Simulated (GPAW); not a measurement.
The system is I.

```
I
1.0
     3.63503   -2.39502    0.00000
     3.63503    2.39502    0.00000
     0.00000    0.00000    9.79344
I
4
Cartesian
  3.6350 -0.7152 3.7646
  3.6350 1.6799 1.1321
  3.6350 0.7152 6.0288
  3.6350 -1.6799 8.6613
```

- Program: GPAW 26.7.0
- Task: relaxation of cell and atoms
- Functional: PBEsol
- Dispersion: D4
- Potentials or basis: PAW data sets generated in the run's folder for this functional
- Cutoff: 600 eV
- Basis: pw
- k mesh: 5 × 5 × 2
- Occupations: fermi-dirac, width 0.05 eV
- Spin: no spin polarisation

At the start: pressure -0.4 GPa; volume 42.63 Å³/atom.

Problem. How do energy, volume and symmetry change on relaxing?

Solution. Over 20 steps the energy falls by 74.4 meV/atom and the volume is 37.02 Å³/atom (-13.2 %); space group Cmce (No. 64, to 0.05 Å).

Step by step:
| step | energy change (eV) | largest force (eV/Å) | pressure (GPa) | volume (Å³) |
| --- | --- | --- | --- | --- |
| 1 | 0.0000 | 0.9041 | -0.36 | 170.52 |
| 2 | -0.0421 | 0.6732 | -0.78 | 170.35 |
| 3 | -0.1215 | 0.1316 | -1.71 | 168.79 |
| 4 | -0.1481 | 0.0648 | -1.91 | 166.98 |
| 5 | -0.1801 | 0.2646 | -1.81 | 163.22 |
| 6 | -0.2032 | 0.3523 | -1.39 | 159.74 |
| 7 | -0.2315 | 0.3201 | -0.61 | 155.92 |
| 8 | -0.2474 | 0.1957 | 0.05 | 153.97 |
| 9 | -0.2503 | 0.1832 | 0.06 | 153.97 |
| 10 | -0.2631 | 0.1870 | 0.05 | 153.30 |
| 11 | -0.2766 | 0.1946 | 0.03 | 151.50 |
| 12 | -0.2860 | 0.1366 | 0.01 | 149.30 |
| 13 | -0.2897 | 0.0472 | 0.02 | 148.15 |
| 14 | -0.2902 | 0.0204 | 0.02 | 147.94 |
| 15 | -0.2903 | 0.0215 | 0.02 | 147.92 |
| 16 | -0.2914 | 0.0496 | 0.03 | 147.83 |
| 17 | -0.2930 | 0.0793 | 0.04 | 147.77 |
| 18 | -0.2955 | 0.0921 | 0.02 | 147.79 |
| 19 | -0.2971 | 0.0536 | 0.02 | 147.92 |
| 20 | -0.2976 | 0.0086 | 0.03 | 148.08 |

Final structure:
```
I
1.0
     3.57067   -2.14406    0.00000
     3.57067    2.14406    0.00000
     0.00000    0.00001    9.67111
I
4
Direct
  0.67473 0.32527 0.37647
  0.17473 0.82527 0.12353
  0.32527 0.67473 0.62353
  0.82527 0.17473 0.87647
```

Caveat: the real-space grid changes only in steps as the cell moves.
